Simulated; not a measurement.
Input and command of a calculation (plane waves; scalar-relativistic PAW potentials unless the input names others):

```yaml
crystal:
  lattice:
    - [6.5949407978, -1.9579595785, 0.0101819151]
    - [6.5949407978, 1.9579595785, 0.0101819151]
    - [-0.0532030669, 0.0, 3.9579914089]
  atoms:
    - { symbol: Nb, position: [0.8533779805, 0.8533779805, 0.9376219976] }
    - { symbol: Nb, position: [0.1466220195, 0.1466220195, 0.0623780024] }
    - { symbol: O, position: [0.8511423768, 0.8511423768, 0.4867474222] }
    - { symbol: O, position: [0.1488576232, 0.1488576232, 0.5132525778] }
    - { symbol: O, position: [0.0, 0.0, 0.0] }
    - { symbol: O, position: [0.6848451588, 0.6848451588, 0.0037574677] }
    - { symbol: O, position: [0.3151548412, 0.3151548412, 0.9962425323] }
basis:
  ecutwfc: 420
kpoints:
  mp_grid: { grid: [8, 8, 8] }
hamiltonian:
  xc: pbesol
  hubbard: { sites: [{ species: Nb, l: d, u_eff: 4.0 }], double_counting: fll }
scf:
  occupations: { method: gaussian, width: 0.05 }
output:
  forces: true
  eigenvalues: true
  stress: true
```

```bash
dft run input.yaml --threads 2 --pin off --max-ram 5120MiB --backend cpu --events-out ev --progress --plain --runs-dir out
```

Abridged log:
```
Nb: projections on atomic orbitals take those of the free atom [Ar 3d10] 4s2 4p6 4d4 5s1, of charge +0.00 (hamiltonian.pseudopotentials.projection_atoms); the dataset's partial waves leave at most 4.9e-6 of an orbital's norm unspanned inside its sphere
O: projections on atomic orbitals take those of the free atom [He] 2s2 2p4, of charge +0.00 (hamiltonian.pseudopotentials.projection_atoms); the dataset's partial waves leave at most 1.9e-8 of an orbital's norm unspanned inside its sphere
Pseudopotentials: kind: paw
Pseudopotential: Nb, paw, valence charge 13, recommended cutoff 420 eV (normal)
Pseudopotential: O, paw, valence charge 6, recommended cutoff 420 eV (normal)
Functional definition: PBEsol
Crystal: 7 atoms, lattice volume = 102.218 Å³
Basis set: ecut = 420 eV, 2017 PW (Γ), exchange–correlation on 96×96×54 points (8 copies of the dense FFT grid, shifted against one another)
Bands: 35, of which v1, the nominal top of the filled ones, is band 28 counted from 1 (27 counted from 0)
Symmetry: 4 space group operations
Space group: C2/m (ITA 12), of the structure as read, at distance tolerance 4.7e-5 Å
k-points: 150 of 512
Initial density: superposition of atomic densities (chi_scale 0.1, normalization cell, long waves of neutral atoms under a Hubbard term (reshape's long-wave potential 0.04 eV rms, cloud 2.30 Å wide))
Initial wavefunctions: pseudopotential atomic-orbital guess
Functional: x = pbesol(κ = 0.804, μ = 0.12345679), c = pbesol(β = 0.046)
SCF iter   1: F=—  HF=-11794.177557 eV  |F-HF|=—  |Δ(HF+E_count)|=         —  Δρ=9.23e-2  dr2=9.57e0  ethr=3.10e-3  ⟨swp⟩=6.0  Hψ=20825  notcnv=0
SCF iter   2: F=—  HF=-11792.755179 eV  |F-HF|=—  |Δ(HF+E_count)|=    1.42e0  Δρ=4.78e-2  dr2=9.16e-1  ethr=3.10e-3  ⟨swp⟩=3.0  Hψ=11119  notcnv=0  defer=186
SCF iter   3: F=—  HF=-11792.670362 eV  |F-HF|=—  |Δ(HF+E_count)|=   8.48e-2  Δρ=2.18e-2  dr2=3.30e-1  ethr=1.64e-3  ⟨swp⟩=2.0  Hψ=8113  notcnv=0  defer=186
SCF iter   4: F=—  HF=-11792.671820 eV  |F-HF|=—  |Δ(HF+E_count)|=   1.46e-3  Δρ=6.41e-3  dr2=4.23e-2  ethr=5.89e-4  ⟨swp⟩=2.5  Hψ=9225  notcnv=0  defer=185
SCF iter   5: F=—  HF=-11792.670059 eV  |F-HF|=—  |Δ(HF+E_count)|=   1.76e-3  Δρ=2.14e-3  dr2=7.02e-3  ethr=7.55e-5  ⟨swp⟩=2.3  Hψ=8665  notcnv=0  defer=185
SCF iter   6: F=—  HF=-11792.675922 eV  |F-HF|=—  |Δ(HF+E_count)|=   5.86e-3  Δρ=9.32e-4  dr2=1.53e-3  ethr=1.25e-5  ⟨swp⟩=2.1  Hψ=7436  notcnv=0  defer=185
SCF iter   7: F=—  HF=-11792.677229 eV  |F-HF|=—  |Δ(HF+E_count)|=   1.31e-3  Δρ=3.79e-4  dr2=2.08e-4  ethr=2.73e-6  ⟨swp⟩=2.0  Hψ=7387  notcnv=0  defer=185
SCF iter   8: F=—  HF=-11792.677616 eV  |F-HF|=—  |Δ(HF+E_count)|=   3.87e-4  Δρ=4.36e-4  dr2=1.82e-4  ethr=3.72e-7  ⟨swp⟩=2.0  Hψ=7908  notcnv=0  defer=185
SCF iter   9: F=—  HF=-11792.677615 eV  |F-HF|=—  |Δ(HF+E_count)|=   9.13e-7  Δρ=8.79e-5  dr2=8.93e-6  ethr=3.25e-7  ⟨swp⟩=2.0  Hψ=7666  notcnv=0  defer=185
SCF iter  10: F=—  HF=-11792.677636 eV  |F-HF|=—  |Δ(HF+E_count)|=   2.11e-5  Δρ=1.29e-5  dr2=2.38e-7  ethr=1.59e-8  ⟨swp⟩=2.3  Hψ=8429  notcnv=0  defer=185
SCF iter  11: F=-11792.677637 eV  HF=-11792.677637 eV  |F-HF|=4.45e-8  |Δ(HF+E_count)|=   1.06e-6  Δρ=7.17e-6  dr2=5.73e-8  ethr=1.79e-10  ⟨swp⟩=11.9  Hψ=22909  notcnv=0
SCF 1 converged in 11 iterations: F = -11792.677637 eV  dr2 = 5.73e-8
SCF converged after 11 iterations
Free energy (F): -11792.677637 eV
Harris-Foulkes:  -11792.677637 eV  (|F-HF|=4.45e-8)
Internal energy: -11792.677637 eV  (E = F + TS)
E sigma→0 (E₀):  -11792.677637 eV
Fermi energy:    7.219575 eV
--- Forces (eV/Å), atoms counted from 1 ---
  atom   1  Nb     0.19489152     0.00000000     0.45094030
  atom   2  Nb    -0.19489152     0.00000000    -0.45094030
  atom   3  O     -0.04261342     0.00000000    -0.06599622
  atom   4  O      0.04261342     0.00000000     0.06599622
  atom   5  O      0.00000000     0.00000000     0.00000000
  atom   6  O      0.19330639     0.00000000     0.09671421
  atom   7  O     -0.19330639     0.00000000    -0.09671421
--- Stress (GPa, compression-positive) ---
      -11.439450       0.000000      -0.118519
        0.000000      -9.011540       0.000000
       -0.118519       0.000000      -1.512861
  P = ⅓ Tr σ = -7.3213 GPa (-73.213 kbar)
Occupation matrices written to <dir>
```

Apart from outputs and empty bands, the input differs from a reference run on usual settings in hamiltonian.hubbard: not typed → {"sites": [{"species": "Nb", "l": "d", "u_eff": 4.0}], "double_counting": "fll"}. The reference, at the same geometry (not necessarily relaxed), gave pressure -8.47 GPa, largest force 0.325 eV/Å, gap on the mesh 2.08 eV. This run converged in 11 SCF iterations (reference: 9) with an energy at zero smearing 1.2 eV/atom above the reference's (the Hamiltonian itself differs), pressure -7.32 GPa, largest force 0.491 eV/Å, gap on the mesh 2.46 eV.

The run took 35 s on 2 threads of Intel(R) Xeon(R) Processor @ 2.70GHz, with other jobs on the host, peak memory 1 GiB.